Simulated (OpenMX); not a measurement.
# Sn (I4/mmm) in OpenMX: equation of state

Aim: energy against volume of Sn in PBE, for its equilibrium volume and stiffness.

Program: OpenMX 3.8.5. These are calculated values, not measurements. Logs are shortened: lines on timing, memory, paths and dates and some standing lists are left out, and cuts for length are marked.

### 1 The structure

It takes space group I4/mmm (No. 139, tetragonal). Conventional cell: a = 4.058 Å, b = 4.058 Å, c = 3.322 Å, α = 90.00°, β = 90.00°, γ = 90.00°. Sn (site symmetry 4/mmm) is surrounded by 10 Sn at 3.32 Å.

This isn't the form of Sn at room conditions, which is tetragonal (white tin).

### 2 Single point, PBE, 26.81 Å³/atom (volume scaled by 0.98)

Sn.dat

```
System.CurrrentDirectory             ./
System.Name                          Sn
DATA.PATH                            ./DFT_DATA13
level.of.stdout                      1
level.of.fileout                     0
Species.Number                       1
<Definition.of.Atomic.Species
  Sn  Sn7.0-s3p2d2           Sn_PBE13
Definition.of.Atomic.Species>

Atoms.Number                         1
Atoms.SpeciesAndCoordinates.Unit     FRAC
<Atoms.SpeciesAndCoordinates
    1  Sn    0.0000000000    0.0000000000    0.0000000000   7.000  7.000
Atoms.SpeciesAndCoordinates>

Atoms.UnitVectors.Unit               Ang
<Atoms.UnitVectors
    -2.0155702798    2.0155702798    1.6496136136
     2.0155702798   -2.0155702798    1.6496136136
     2.0155702798    2.0155702798   -1.6496136136
Atoms.UnitVectors>

scf.XcType                           GGA-PBE
scf.SpinPolarization                 off
scf.ElectronicTemperature            580.226
scf.maxIter                          100
scf.EigenvalueSolver                 band
scf.Kgrid                            11 11 11
scf.Mixing.Type                      rmm-diisk
scf.Init.Mixing.Weight               0.05
scf.Min.Mixing.Weight                0.001
scf.Max.Mixing.Weight                0.3
scf.Mixing.History                   25
scf.Mixing.StartPulay                8
scf.criterion                        1.0e-8
MD.Type                              nomd
scf.Ngrid                            35 35 40
scf.energycutoff                     500.0
```

Potentials or basis: OpenMX 2013 PBE set, Sn7.0-s3p2d2, fixed grid of 35 × 35 × 40 points.

Launch:

```console
> openmx Sn.dat -nt 1 > Sn.std
```

Sn.out:

```text
Required cutoff energy (Ryd) for 3D-grids = 527.6709
      Used cutoff energy (Ryd) for 3D-grids = 519.3828, 519.3828, 544.2472
  Num. of grids of a-, b-, and c-axes = 35, 35, 40

  Num.Grid1.    35
  Num.Grid2.    35
  Num.Grid3.    40

  Cell_Volume =    180.898357038639 (Bohr^3)
  GridVol     =      0.003691803205 (Bohr^3)
  Cell vectors (bohr) of the grid cell (gtv)
    gtv_a = -0.108825015416,  0.108825015416,  0.089066220478
    gtv_b =  0.108825015416, -0.108825015416,  0.089066220478
    gtv_c =  0.095221888489,  0.095221888489, -0.077932942918
    |gtv_a| =  0.177816083611
    |gtv_b| =  0.177816083611
    |gtv_c| =  0.155589073159

***********************************************************

***********************************************************
                  SCF history at MD= 1
***********************************************************

   SCF=   1  NormRD=  1.000000000000  Uele= -10.329267878047
   SCF=   2  NormRD=  1.472419546702  Uele= -10.276183347823
   SCF=   3  NormRD=  1.388664403640  Uele= -10.264792503638
   SCF=   4  NormRD=  0.716738499001  Uele= -10.170134204902
   SCF=   5  NormRD=  0.381078440735  Uele= -10.127035860997
   SCF=   6  NormRD=  0.194117138643  Uele= -10.120181086619
   SCF=   7  NormRD=  0.145918871947  Uele= -10.135857686937
   SCF=   8  NormRD=  0.094608813894  Uele= -10.143547878956
   SCF=   9  NormRD=  0.050296639065  Uele= -10.170264525464
   SCF=  10  NormRD=  0.002685350676  Uele= -10.164629544701
   SCF=  11  NormRD=  0.001097280942  Uele= -10.165053303595
   SCF=  12  NormRD=  0.000236680097  Uele= -10.164906177312
   SCF=  13  NormRD=  0.000024631794  Uele= -10.164936418277
   SCF=  14  NormRD=  0.000003526903  Uele= -10.164933922448
   SCF=  15  NormRD=  0.000001157420  Uele= -10.164933660095
   SCF=  16  NormRD=  0.000000328841  Uele= -10.164933566679
   SCF=  17  NormRD=  0.000000087114  Uele= -10.164933539187
   SCF=  18  NormRD=  0.000000004289  Uele= -10.164933529751

***********************************************************
        Total energy (Hartree) at MD = 1
***********************************************************

  Uele.        -10.164933529751

  Ukin.         51.161281736099
  UH0.        -662.234439698731
  UH1.           0.003587539756
  Una.         -37.888992763285
  Unl.         -11.684959437314
  Uxc0.         -6.338529548799
  Uxc1.         -6.338529548799
  Ucore.       602.277922184377
  Uhub.          0.000000000000
  Ucs.           0.000000000000
  Uzs.           0.000000000000
  Uzo.           0.000000000000
  Uef.           0.000000000000
  UvdW           0.000000000000
  Utot.        -71.042659536696

  Note:
[... 19 lines left out ...]
  (see also PRB 72, 045121(2005) for the energy contributions)

  Chemical potential (Hartree)      -0.145529878270

***********************************************************
           Eigenvalues (Hartree) of SCF KS-eq.
***********************************************************

   Chemical Potential (Hatree) =  -0.14552987827010
   Number of States            =  13.99999999999991
   Eigenvalues
              Up-spin           Down-spin

   kloop=0
   k1=  -0.45454 k2=  -0.45455 k3=  -0.45454

    1   -0.89898965919455  -0.89898965919455
    2   -0.89659481336938  -0.89659481336938
    3   -0.88992710890792  -0.88992710890792
    4   -0.88893319566666  -0.88893319566666
    5   -0.88797259742164  -0.88797259742164
    6   -0.29170983634195  -0.29170983634195
    7   -0.21150577374713  -0.21150577374713
    8   -0.16585156986661  -0.16585156986661
    9   -0.14533766842817  -0.14533766842817
   10   -0.07529991118200  -0.07529991118200
   11    0.00433678299886   0.00433678299886
   12    0.16187071091428   0.16187071091428
   13    0.71865343874476   0.71865343874476
   14    0.94159357215616   0.94159357215616
   15    1.01870059446561   1.01870059446561
   [... 4 higher levels ...]

   kloop=1
   k1=  -0.45454 k2=  -0.45455 k3=  -0.36363

    1   -0.89833095654864  -0.89833095654864
    2   -0.89545408386099  -0.89545408386099
    3   -0.89165117316384  -0.89165117316384
    4   -0.88890038697218  -0.88890038697218
    5   -0.88877174812105  -0.88877174812105
    6   -0.33482504543566  -0.33482504543566
    7   -0.24553217794008  -0.24553217794008
    8   -0.14714821639706  -0.14714821639706
    9   -0.08664817186192  -0.08664817186192
   10   -0.04058830468090  -0.04058830468090
   11    0.07027175949128   0.07027175949128
   12    0.17431648531608   0.17431648531608
   13    0.53188456285703   0.53188456285703
   14    0.88162852687668   0.88162852687668
   15    1.00245425208660   1.00245425208660
   [... 4 higher levels ...]

   [... 663 further k-points ...]

   kloop=665
   k1=   0.00000 k2=  -0.00000 k3=   0.00000

    1   -0.89835528014767  -0.89835528014767
    2   -0.89489474935633  -0.89489474935633
    3   -0.89475188760408  -0.89475188760408
    4   -0.89465867120811  -0.89465867120811
    5   -0.89002112814423  -0.89002112814423
    6   -0.55223809141000  -0.55223809141000
    7    0.12903809433751   0.12903809433751
    8    0.12927900598943   0.12927900598943
    9    0.21417082768418   0.21417082768418
   10    0.25550310807608   0.25550310807608
   11    0.30227776708454   0.30227776708454
   12    0.47480492191206   0.47480492191206
   13    0.47530436098826   0.47530436098826
   14    0.50097004561345   0.50097004561345
   15    0.62017204060649   0.62017204060649
   [... 4 higher levels ...]

***********************************************************
                   Mulliken populations
***********************************************************

  Total spin moment (muB)   0.000000000

                    Up spin      Down spin     Sum           Diff
      1   Sn      7.000000000  7.000000000  14.000000000   0.000000000

 Sum of MulP: up   =     7.00000 down          =     7.00000
              total=    14.00000 ideal(neutral)=    14.00000

  Decomposed Mulliken populations

    1   Sn          Up spin      Down spin     Sum           Diff
            multiple
  s           0    0.936646982  0.936646982   1.873293964   0.000000000
   sum over m      0.936646982  0.936646982   1.873293964   0.000000000
  s           1   -0.000946567 -0.000946567  -0.001893134   0.000000000
   sum over m     -0.000946567 -0.000946567  -0.001893134   0.000000000
  s           2    0.007101296  0.007101296   0.014202592   0.000000000
   sum over m      0.007101296  0.007101296   0.014202592   0.000000000
   sum over m+mul  0.942801711  0.942801711   1.885603422   0.000000000
  px          0    0.299337923  0.299337923   0.598675847   0.000000000
  py          0    0.299337894  0.299337894   0.598675789   0.000000000
  pz          0    0.278623257  0.278623257   0.557246514   0.000000000
   sum over m      0.877299075  0.877299075   1.754598149   0.000000000
  px          1   -0.014268111 -0.014268111  -0.028536222   0.000000000
  py          1   -0.014268146 -0.014268146  -0.028536293   0.000000000
  pz          1   -0.016345164 -0.016345164  -0.032690328   0.000000000
   sum over m     -0.044881421 -0.044881421  -0.089762842   0.000000000
   sum over m+mul  0.832417653  0.832417653   1.664835307   0.000000000
  d3z^2-r^2   0    1.002250088  1.002250088   2.004500176   0.000000000
  dx^2-y^2    0    1.001377165  1.001377165   2.002754330   0.000000000
  dxy         0    1.001800697  1.001800697   2.003601393   0.000000000
  dxz         0    1.002010017  1.002010017   2.004020034   0.000000000
  dyz         0    1.002010017  1.002010017   2.004020035   0.000000000
   sum over m      5.009447984  5.009447984  10.018895969   0.000000000
  d3z^2-r^2   1    0.053448147  0.053448147   0.106896293   0.000000000
  dx^2-y^2    1    0.028009442  0.028009442   0.056018883   0.000000000
  dxy         1    0.046031238  0.046031238   0.092062477   0.000000000
  dxz         1    0.043921890  0.043921890   0.087843780   0.000000000
  dyz         1    0.043921934  0.043921934   0.087843869   0.000000000
   sum over m      0.215332652  0.215332652   0.430665303   0.000000000
   sum over m+mul  5.224780636  5.224780636  10.449561272   0.000000000

***********************************************************
       xyz-coordinates (Ang) and forces (Hartree/Bohr)
***********************************************************

<coordinates.forces
  1
    1    Sn     0.00000   0.00000   0.00000   0.000000000000 -0.000000000000 -0.000000000000
coordinates.forces>

***********************************************************
       Fractional coordinates of the final structure
***********************************************************

     1     Sn     0.00000000000000   0.00000000000000   0.00000000000000
```

It took 29 s on 1 thread of Arm Neoverse V2, shared host; peak memory 0.51 GiB.

Results:

```
Free energy            : -1933.1762 eV
Band gap on the k mesh : none (metal or under the smearing width)
```

Caveat: the basis has few d functions beyond the semicore shells, which can make volumes several per cent too large; the basis of atomic orbitals isn't converged, which shifts pressures, moduli and gaps.

### 3 Single point, PBE, 27.90 Å³/atom (volume scaled by 1.02)

Sn.dat, as its differences from that of step 2:

```diff
@@ -18,5 +18,5 @@
 <Atoms.UnitVectors
-    -2.0155702798    2.0155702798    1.6496136136
-     2.0155702798   -2.0155702798    1.6496136136
-     2.0155702798    2.0155702798   -1.6496136136
+    -2.0426281431    2.0426281431    1.6717587207
+     2.0426281431   -2.0426281431    1.6717587207
+     2.0426281431    2.0426281431   -1.6717587207
 Atoms.UnitVectors>
```

Potentials or basis: OpenMX 2013 PBE set, Sn7.0-s3p2d2, fixed grid of 35 × 35 × 40 points.

Launch:

```console
> openmx Sn.dat -nt 1 > Sn.std
```

Run time: 26 s. Hardware: 1 thread of Arm Neoverse V2, shared host; peak memory 0.5 GiB.

It converged, with:

```
Free energy            : -1933.0940 eV
Band gap on the k mesh : none (metal or under the smearing width)
```

Caveat: the basis has few d functions beyond the semicore shells, which can make volumes several per cent too large; the basis of atomic orbitals isn't converged, which shifts pressures, moduli and gaps.

### 4 Single point, PBE, 26.26 Å³/atom (volume scaled by 0.96)

Sn.dat, as its differences from that of step 3:

```diff
@@ -18,5 +18,5 @@
 <Atoms.UnitVectors
-    -2.0426281431    2.0426281431    1.6717587207
-     2.0426281431   -2.0426281431    1.6717587207
-     2.0426281431    2.0426281431   -1.6717587207
+    -2.0017645706    2.0017645706    1.6383145356
+     2.0017645706   -2.0017645706    1.6383145356
+     2.0017645706    2.0017645706   -1.6383145356
 Atoms.UnitVectors>
```

Launch:

```console
> openmx Sn.dat -nt 1 > Sn.std
```

Run time: 27 s. Hardware: 1 thread of Arm Neoverse V2, shared host; peak memory 0.52 GiB.

The run converged. Its results:

* Free energy: -1933.2085 eV
* Band gap on the k mesh: none (metal or under the smearing width)

Caveat: the basis has few d functions beyond the semicore shells, which can make volumes several per cent too large; the basis of atomic orbitals isn't converged, which shifts pressures, moduli and gaps.

### 5 Single point, PBE, 28.45 Å³/atom (volume scaled by 1.04)

Sn.dat, as its differences from that of step 4:

```diff
@@ -18,5 +18,5 @@
 <Atoms.UnitVectors
-    -2.0017645706    2.0017645706    1.6383145356
-     2.0017645706   -2.0017645706    1.6383145356
-     2.0017645706    2.0017645706   -1.6383145356
+    -2.0558923339    2.0558923339    1.6826146010
+     2.0558923339   -2.0558923339    1.6826146010
+     2.0558923339    2.0558923339   -1.6826146010
 Atoms.UnitVectors>
```

Launch:

```console
> openmx Sn.dat -nt 1 > Sn.std
```

Wall time 25 s (1 thread of Arm Neoverse V2, shared host); peak memory 0.49 GiB.

The run converged. Its results:

* Free energy: -1933.0554 eV
* Band gap on the k mesh: none (metal or under the smearing width)

Caveat: the basis has few d functions beyond the semicore shells, which can make volumes several per cent too large; the basis of atomic orbitals isn't converged, which shifts pressures, moduli and gaps.

### 6 Single point, PBE, 25.71 Å³/atom (volume scaled by 0.94)

Sn.dat, as its differences from that of step 5:

```diff
@@ -18,5 +18,5 @@
 <Atoms.UnitVectors
-    -2.0558923339    2.0558923339    1.6826146010
-     2.0558923339   -2.0558923339    1.6826146010
-     2.0558923339    2.0558923339   -1.6826146010
+    -1.9877657590    1.9877657590    1.6268574157
+     1.9877657590   -1.9877657590    1.6268574157
+     1.9877657590    1.9877657590   -1.6268574157
 Atoms.UnitVectors>
```

Potentials or basis: OpenMX 2013 PBE set, Sn7.0-s3p2d2, fixed grid of 35 × 35 × 40 points.

Launch:

```console
> openmx Sn.dat -nt 1 > Sn.std
```

Sn.out:

```text
Required cutoff energy (Ryd) for 3D-grids = 542.5361
      Used cutoff energy (Ryd) for 3D-grids = 534.0145, 534.0145, 559.5793
  Num. of grids of a-, b-, and c-axes = 35, 35, 40

  Num.Grid1.    35
  Num.Grid2.    35
  Num.Grid3.    40

  Cell_Volume =    173.514750621794 (Bohr^3)
  GridVol     =      0.003541117360 (Bohr^3)
  Cell vectors (bohr) of the grid cell (gtv)
    gtv_a = -0.107323788971,  0.107323788971,  0.087837563947
    gtv_b =  0.107323788971, -0.107323788971,  0.087837563947
    gtv_c =  0.093908315350,  0.093908315350, -0.076857868454
    |gtv_a| =  0.175363134662
    |gtv_b| =  0.175363134662
    |gtv_c| =  0.153442742829

***********************************************************

[... 167 lines left out ...]
  py          1   -0.014909494 -0.014909494  -0.029818987   0.000000000
  pz          1   -0.017606234 -0.017606234  -0.035212467   0.000000000
   sum over m     -0.047425195 -0.047425195  -0.094850390   0.000000000
   sum over m+mul  0.815757593  0.815757593   1.631515186   0.000000000
  d3z^2-r^2   0    1.003133581  1.003133581   2.006267161   0.000000000
  dx^2-y^2    0    1.001886944  1.001886944   2.003773889   0.000000000
  dxy         0    1.002563133  1.002563133   2.005126266   0.000000000
  dxz         0    1.002808215  1.002808215   2.005616430   0.000000000
  dyz         0    1.002808215  1.002808215   2.005616430   0.000000000
   sum over m      5.013200088  5.013200088  10.026400176   0.000000000
  d3z^2-r^2   1    0.054488025  0.054488025   0.108976049   0.000000000
  dx^2-y^2    1    0.029608965  0.029608965   0.059217930   0.000000000
  dxy         1    0.045228048  0.045228048   0.090456096   0.000000000
  dxz         1    0.043133880  0.043133880   0.086267760   0.000000000
  dyz         1    0.043133914  0.043133914   0.086267828   0.000000000
   sum over m      0.215592832  0.215592832   0.431185664   0.000000000
   sum over m+mul  5.228792920  5.228792920  10.457585840   0.000000000

***********************************************************
       xyz-coordinates (Ang) and forces (Hartree/Bohr)
***********************************************************

<coordinates.forces
  1
    1    Sn     0.00000   0.00000   0.00000   0.000000000000  0.000000000000  0.000000000000
coordinates.forces>

***********************************************************
       Fractional coordinates of the final structure
***********************************************************

     1     Sn     0.00000000000000   0.00000000000000   0.00000000000000
```

Sn.std:

```text
*******************************************************
 Welcome to OpenMX   Ver. 3.8.5
 Copyright (C), 2002-2014, T. Ozaki
 OpenMX comes with ABSOLUTELY NO WARRANTY.
 This is free software, and you are welcome to
 redistribute it under the constitution of the GNU-GPL.
*******************************************************
[... 190 lines left out ...]
  Uzs   =       0.000000000000
  Uzo   =       0.000000000000
  Uef   =       0.000000000000
  UvdW  =       0.000000000000
  Utot  =     -71.044552849924

*******************************************************
             MD or geometry opt. at MD = 1
*******************************************************

outputting data on grids to files...

The calculation was normally finished.
```

It took 29 s on 1 thread of Arm Neoverse V2, shared host; peak memory 0.53 GiB.

What came out:

| Property | Result |
| --- | --- |
| Free energy | -1933.2269 eV |
| Band gap on the k mesh | none (metal or under the smearing width) |

Caveat: the basis has few d functions beyond the semicore shells, which can make volumes several per cent too large; the basis of atomic orbitals isn't converged, which shifts pressures, moduli and gaps.

### 7 Single point, PBE, 28.99 Å³/atom (volume scaled by 1.06)

Sn.dat, as its differences from that of step 6:

```diff
@@ -18,5 +18,5 @@
 <Atoms.UnitVectors
-    -1.9877657590    1.9877657590    1.6268574157
-     1.9877657590   -1.9877657590    1.6268574157
-     1.9877657590    1.9877657590   -1.6268574157
+    -2.0689875426    2.0689875426    1.6933321804
+     2.0689875426   -2.0689875426    1.6933321804
+     2.0689875426    2.0689875426   -1.6933321804
 Atoms.UnitVectors>
```

Launch:

```console
> openmx Sn.dat -nt 1 > Sn.std
```

Wall time 24 s (1 thread of Arm Neoverse V2, shared host); peak memory 0.49 GiB.

It converged, with:

```yaml
Free_energy: -1933.0291 eV
Band_gap_on_the_k_mesh: none (metal or under the smearing width)
```

Caveat: the basis has few d functions beyond the semicore shells, which can make volumes several per cent too large; the basis of atomic orbitals isn't converged, which shifts pressures, moduli and gaps.

### 8 Equation of state, PBE

This step only gathers the single runs of the series.

It converged, with:

| Quantity | Value |
| --- | --- |
| Equilibrium volume | 25.58 Å³/atom (rough: see the caveat) |
| Bulk modulus at fixed shape and positions | 385 GPa (rough) |

Energy against volume, from the lowest point:
```tsv
volume (Å³/atom)	energy (meV/atom)
25.712	0.00
26.259	18.43
26.806	50.69
27.353	91.60
27.901	132.90
28.448	171.53
28.995	197.86
```

Caveat: the basis has few d functions beyond the semicore shells, which can make volumes several per cent too large; the fit is doubtful: noisy points or a state that changes with volume; the minimum lies near or beyond the end of the volumes run; volumes in these bases differ from converged ones by about 1 %, for some elements by several; the cell was scaled at fixed shape and fractional positions, which overstates the stiffness of a crystal with free parameters, most of all of layers and chains; the basis of atomic orbitals isn't converged, which shifts pressures, moduli and gaps.
